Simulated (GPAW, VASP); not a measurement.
This is a calculation of SiRu for GPAW 26.7.0 (ASE script). The cell comes from a database or a generator and needn't be the stable form of this composition.

The input run.py:

```python
from ase.dft.bandgap import bandgap
from ase.io import read, write
from ase.units import GPa
from gpaw import GPAW, PW

atoms = read('SiRu.xyz')

calc = GPAW(mode=PW(600),
            xc='LDA',
            kpts={'size': (9, 9, 9), 'gamma': True},
            occupations={'name': 'methfessel-paxton', 'order': 0, 'width': 0.05},
            nbands=20,
            convergence={'density': 1e-05, 'energy': 1e-05},
            maxiter=150,
            txt='gpaw.txt')
atoms.calc = calc
energy = atoms.get_potential_energy()
forces = atoms.get_forces()
stress = atoms.get_stress()
calc.write('gs.gpw')
write('result.traj', atoms)
print(f'Energy: {energy:.6f} eV')
print('Forces (eV/A):')
print(forces.round(4))
print('Stress (GPa):', (stress / GPa).round(3))
print('Fermi level:', round(calc.get_fermi_level(), 4), 'eV')
print(f'Gap: {bandgap(calc)[0]:.4f} eV, direct: {bandgap(calc, direct=True)[0]:.4f} eV')
```

Contents of SiRu.xyz:

```xyz
2
Lattice="2.9161240700 0.0000000000 0.0000000000 0.0000000000 2.9161240700 0.0000000000 0.0000000000 0.0000000000 2.9161240700" Properties=species:S:1:pos:R:3 pbc="T T T"
Ru     0.0000000000      0.0000000000      0.0000000000
Si     1.4580620350      1.4580620350      1.4580620350
```

Potentials or basis: the program's PAW data sets (release 1.2.1) made for this functional, pw.

Command:

```sh
$ OMP_NUM_THREADS=1 python run.py
```

Q: Translate it to VASP 6.6.1. Potentials or basis there: LDA PAW files Ru_pv, Si, 520 eV.

A: As run (cutoffs and basis follow the program's own potentials, and thresholds, step limits or extra output files can differ):

The input INCAR:

```
PREC     = Accurate       # precision mode
ENCUT    = 520            # plane-wave cutoff, eV
EDIFF    = 1E-6           # SCF threshold, eV
ISMEAR   = 0              # smearing method
SIGMA    = 0.05           # smearing width, eV
LREAL    = False          # projectors in reciprocal space
LASPH    = True           # aspherical terms in the spheres
NELM     = 100            # most SCF steps
ALGO     = Normal         # electronic algorithm
ISIF     = 2              # what is computed and relaxed
LWAVE    = False          # write WAVECAR
LCHARG   = False          # write CHGCAR
GGA      = CA             # functional
```

Contents of KPOINTS:

```
Automatic mesh
0
Gamma
  9 9 9
```

The input POSCAR:

```
SiRu
2.9161
    1.000008254175      0.000000000000      0.000000000000
    0.000000000000      1.000008254175      0.000000000000
    0.000000000000      0.000000000000      1.000008254175
Ru Si
1 1
Direct
    0.0000000000      0.0000000000      0.0000000000
    0.5000000000      0.5000000000      0.5000000000
```

Potentials or basis: VASP PAW LDA potentials, release 64 (Ru_pv, Si).

The run is started by

```sh
$ cat potpaw_LDA.64/Ru_pv/POTCAR potpaw_LDA.64/Si/POTCAR > POTCAR
$ mpirun -np 1 vasp_std > vasp.out
```

Both were run:

|  | GPAW | VASP |
| --- | --- | --- |
| Pressure | -5.3 GPa | -5.5 GPa |

The potentials hold 20 and 18 valence electrons a cell.

The two programs' LDA may be different fits to the electron gas.

Pressure is positive in compression.

Wall times: LDA single point in GPAW, 13 s on one thread of Arm Neoverse V1. Each time covers all that its run computed. The hosts were shared with other jobs.
